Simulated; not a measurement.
Gradients around a point defect in MoS2 with Re replacing Mo

Defect: Re replacing Mo, cell charge +1, 54 atoms; a supercell of MoS2 (space group P6_3/mmc) built from an entry of the Crystallography Open Database (COD), with the ions relaxed around the defect (PBE).

Space group P-6m2 (No. 187); a = 9.4200, c = 12.5300 Å, γ = 120.00°.

```
site  Wyckoff  site symmetry       x       y       z
  Re       1a           -6m2  0.0000  0.0000  0.0000
 Mo2       6l            m..  0.9994  0.3328  0.0000
 Mo6       1c           -6m2  0.3333  0.6667  0.0000
 Mo8       1e           -6m2  0.6667  0.3333  0.0000
Mo10       3k            mm2  0.1111  0.8889  0.5000
Mo12       3k            mm2  0.1111  0.5556  0.5000
Mo14       3k            mm2  0.4444  0.2222  0.5000
 S19       2g            3m.  0.0000  0.0000  0.3746
 S20      12o              1  0.0000  0.3333  0.3745
 S24       2h            3m.  0.3333  0.6667  0.3745
 S26       2i            3m.  0.6667  0.3333  0.3746
 S28       6n            .m.  0.1101  0.8899  0.8751
 S30       6n            .m.  0.1109  0.5555  0.8744
 S32       6n            .m.  0.4448  0.2224  0.8740
```

One atom of each set is listed.

Method: Kohn–Sham DFT, PBE, plane waves and PAW (field gradients read without the response of the frozen cores, which leaves them typically 4 to 6 % off), scalar-relativistic, 420 eV cutoff, Γ-centred 3×3×2 k-points, Fermi–Dirac smearing 0.01 eV, cell charge +1.

Conventions: |V_zz| ≥ |V_yy| ≥ |V_xx|, η = (V_xx − V_yy)/V_zz, C_Q = eQV_zz/h.

Moments used: Q(187Re) = 2070 mb; Q(33S) = -69.40 mb; Q(95Mo) = -22.00 mb.

Problem. What gradients do the nuclei at and around the defect feel?

Solution. The run is not spin-polarised.

| site | atoms alike | distance (Å) | to the next image (Å) | V_zz (10²¹ V/m²) | η | C_Q (MHz) |
| --- | --- | --- | --- | --- | --- | --- |
| Re | 1 | 0.00 | 9.42 | -16.61 | 0.00 | -832 |
| S28 | 6 | 2.38 | 8.07 | -6.19 | 0.75 | 10.4 |
| Mo2 | 6 | 3.14 | 6.28 | -7.77 | 0.36 | 4.13 |
| S32 | 6 | 3.96 | 6.72 | -5.28 | 0.06 | 8.87 |
| S19 | 2 | 4.69 | 7.84 | -4.97 | 0.00 | 8.34 |
| S30 | 6 | 5.05 | 5.05 | -5.11 | 0.02 | 8.57 |
| Mo6 | 1 | 5.44 | 5.44 | -7.87 | 0.00 | 4.18 |
| Mo8 | 1 | 5.44 | 5.44 | -7.54 | 0.00 | 4.01 |
| S20 | 12 | 5.65 | 7.84 | -5.00 | 0.00 | 8.38 |
| S26 | 2 | 7.18 | 7.18 | -5.02 | 0.00 | 8.43 |
| Mo12 | 3 | 7.89 | 7.89 | -7.16 | 0.00 | 3.81 |

The nearest sites are listed, then the nearest (where missing) and the farthest of each element: 11 of 14 sites, with |V_zz| up to 7.16 on the others.

In the pure host the sites of Mo and S aren't cubic and carry a gradient already, which isn't given here, so their values aren't the defect's effect alone.

The impurity has 6 S at 2.38 Å.

The defect repeats with the cell of 54 atoms, so it feels its images. S30, Mo6, Mo8, S26 and Mo12 lie about as near to a second image as to the first, so V_zz and η there (zeros too) aren't those beside a lone defect. The relaxation keeps the site symmetry -6m2 of the start, so the impurity can't leave its site; a start off the site could end lower. A uniform background compensates the cell's charge. Spin–orbit coupling is left out, which by the program's warning shifts gradients at and beside heavy atoms such as Re by some per cent, and by up to a factor of two.

Cost: the run behind this (54 atoms in its input) took 2.6 min on 4 threads of Intel Xeon Platinum 8375C (Ice Lake), with a peak memory of 6.1 GiB. The command was `dft run input.yaml --threads 4 --pin off --max-ram 8192MiB --backend cpu --events-out ev --progress --plain --runs-dir out`. The machine was shared, so the time is rough. The program was a development build.
